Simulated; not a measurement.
Band structure of HfTc

```
Hf Tc
1.0
     3.24737    0.00000    0.00000
     0.00000    3.24737    0.00000
     0.00000    0.00000    3.24737
Hf Tc
1 1
Direct
  0.00000 0.00000 0.00000
  0.50000 0.50000 0.50000
```

Atoms are numbered in the order listed.

Conventional cell: a = 3.247 Å, b = 3.247 Å, c = 3.247 Å, α = 90.00°, β = 90.00°, γ = 90.00°. Hf (atom 1) is surrounded by 8 Tc at 2.81 Å. Tc (atom 2) is surrounded by 8 Hf at 2.81 Å.

The cell is the one relaxed in the Materials Project (mp-11460), not relaxed further here; entries there can be hypothetical.

Spin polarisation is left out, and whether a magnetic state lies lower isn't shown here.

No spin–orbit coupling, which matters for the heavy atoms here.

Level of theory: DFT, LDA, all-electron LAPW, scalar-relativistic.

Numerical set-up: a Γ-centred 11×11×11 k mesh, Fermi–Dirac smearing of 0.03 eV, basis error target 1 meV/atom, no spin polarisation.

Points in fractions of the reciprocal vectors of this cell: Γ (0, 0, 0), X (0, 0.5, 0), M (0.5, 0.5, 0), R (0.5, 0.5, 0.5). The path joins them by straight lines in the order Γ–X–M–Γ–R–X–R–M; legs that retrace an earlier one aren't tabulated. Energies are in eV from the Fermi level.

Q: Is there a gap?

A: none: with an odd electron count and no spin polarisation the bands can't all be full, a metal in this set-up (spin order or a larger cell could open a gap).

Q: List the levels between -8 and 6 eV at the symmetry points.

A: 
Γ: -7.00, -4.01 (×2), -0.28 (×3), 3.30 (×2)
X: -3.34, -2.94, -2.07, -0.36 (×2), -0.18, 0.68, 2.26 (×2), 2.74, 4.82
M: -4.31, -4.08, -2.03 (×2), 1.70, 2.16 (×2), 2.19, 4.03
R: -1.79 (×3), -0.88 (×3), 1.79 (×2)

The run behind this (2 atoms in its input) took 56 s on one thread (processor not recorded). Launch command: `dft run input.yaml --threads 1 --pin off --max-ram 2048MiB --backend cpu --events-out ev --progress --plain --runs-dir out`. The program was a development build.
